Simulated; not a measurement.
A single-point run of the program (plane waves, PAW) on GaAs (P6_3mc) from a database structure, with the lines that name the functional removed. Cell and atoms come from a relaxation with r2SCAN.

```cif
data_structure
_symmetry_space_group_name_H-M 'P 1'
_symmetry_Int_Tables_number 1
_cell_length_a 3.9949
_cell_length_b 3.9949
_cell_length_c 6.5830
_cell_angle_alpha 90.000
_cell_angle_beta 90.000
_cell_angle_gamma 120.000
_cell_volume 90.99
loop_
_atom_site_label
_atom_site_type_symbol
_atom_site_fract_x
_atom_site_fract_y
_atom_site_fract_z
_atom_site_occupancy
Ga1 Ga 0.33333 0.66667 0.00005 1
Ga2 Ga 0.66667 0.33333 0.50005 1
As1 As 0.33333 0.66667 0.37395 1
As2 As 0.66667 0.33333 0.87395 1
```

```
scf.n_extra_bands = 5 over 28 filled bands (N_el = 56.0): the run solves 33 bands
Crystal: 4 atoms, lattice volume = 90.985 Å³
Basis set: ecut = 420 eV, 1763 PW (Γ)
Symmetry: 12 space group operations
Space group: P63mc (ITA 186)
k-points: 21 of 144 (time reversal used)
hybrid outer 1: dexx = +3.077e-2 eV, tail = 1.70e-4 eV
hybrid outer 2: dexx = +5.239e-6 eV, tail = 1.18e-7 eV, Δε = 4.20e-3 eV, ΔF = 6.44e-4 eV/Å
hybrid outer 3: dexx = +2.546e-9 eV, tail = 2.24e-9 eV, Δε = 9.61e-5 eV, ΔF = 7.32e-6 eV/Å
hybrid SCF converged: 3 outer / 14 inner (+4 warm-up)
Free energy (F): -17283.143603 eV
Fermi energy:    7.475297 eV
--- Per-component energies (eV) ---
  E_band       = -802.356198
  E_kinetic    = 435.197339
  E_local      = -7874.490218
  E_nonlocal   = -487.962151
  E_hartree    = 3974.032452
  E_xc         = -227.558466
  E_vxc        = -210.971726
  E_exx        = -241.894960
  E_paw        = -7481.221559
  E_vpaw       = -128.401878
  E_ewald      = -5377.791592
  E_core_change = -1.454199
--- Forces (eV/Å), atoms counted from 1 ---
  atom   1  Ga      0.00000      0.00000    -0.00654
  atom   2  Ga      0.00000      0.00000    -0.00654
  atom   3  As      0.00000      0.00000      0.00654
  atom   4  As      0.00000      0.00000      0.00654
--- Stress (GPa, compression-positive) ---
        0.444334       0.000000       0.000000
        0.000000       0.444334       0.000000
        0.000000       0.000000       0.320451
  P = ⅓ Tr σ = 0.4030 GPa (4.030 kbar)
--- Band table (eV; the first three rows and the last of 21) ---
  k-point 0: bands = […, 0.0561, 6.0913, 6.0913, 7.2934, 7.4753, 7.4753, 9.4115, 9.5248, 12.3951, 12.3951, …]
  k-point 1: bands = […, 0.8926, 5.3069, 6.2524, 6.2524, 7.2138, 7.2138, 9.7366, 10.6740, 12.6436, 12.6436, …]
  k-point 2: bands = […, 2.8448, 2.8448, 6.6866, 6.6866, 6.6866, 6.6866, 10.3202, 10.3202, 13.2647, 13.2647, …]
  k-point 20: bands = […, 0.0684, 0.0684, 3.2058, 3.2058, 5.5523, 5.5523, 10.9147, 10.9147, 13.6286, 13.6286, …]
```

The file bands.tsv (bands near the Fermi energy, numbered from 0, rounded):
```tsv
# k_distance	band_23	band_24	band_25	band_26	band_27	band_28	band_29	band_30	band_31
# fermi_ev = 7.475297
# [0, 0, 0] at k_distance = 0.000000
# [0.5, 0, 0] at k_distance = 0.908055
# [0.3333333333, 0.3333333333, 0] at k_distance = 1.432321
# [0, 0, 0.5] at k_distance = 2.584348
# [0.5, 0, 0.5] at k_distance = 3.492403
# [0.3333333333, 0.3333333333, 0.5] at k_distance = 4.016669
# levels_relative_to = fermi_ev
0.000	-1.384	-1.384	-0.182	0.000	0.000	1.936	2.050	4.920	4.920
0.908	-6.407	-4.560	-3.014	-2.651	-1.356	2.591	3.758	5.151	6.033
1.432	-6.886	-5.033	-3.394	-3.394	-3.142	3.448	6.456	6.456	8.085
2.584	-4.630	-0.789	-0.789	-0.789	-0.789	2.845	2.845	5.789	5.789
3.492	-7.425	-2.408	-2.408	-2.320	-2.320	2.583	2.583	4.268	4.268
4.017	-7.407	-4.269	-4.269	-1.923	-1.923	3.439	3.439	6.153	6.153
```
In order the rows are Γ, M, K, A, L, H.

Q: Which level of theory was used?
A. PBE0
B. PBE
C. r2SCAN0
D. HSE06

A: A. PBE0. The exchange loop and the term E_exx show exact exchange. With PBE0 the gap is 1.94 eV and direct, at Γ. Among hybrids the size of the gap and of E_exx follows the share and range of exact exchange. The stress of a hybrid is loosely converged here. Within one family of functionals the choice rests on the size of the gap and stress, not on a line of the log.

Run as `dft run input.yaml --threads 2 --pin off --max-ram 2211MiB --backend cpu --events-out ev --progress --plain --runs-dir out`. It took 5.8 min on 2 threads of Arm Neoverse N1, on a shared host, load about 0.1 per core; peak host memory 1.9 GiB.

(Simulation; spin polarisation is off.)

The runs are scalar-relativistic, without spin-orbit coupling.

The meshes of the hybrids are coarse, so their gaps aren't converged to the digits shown.
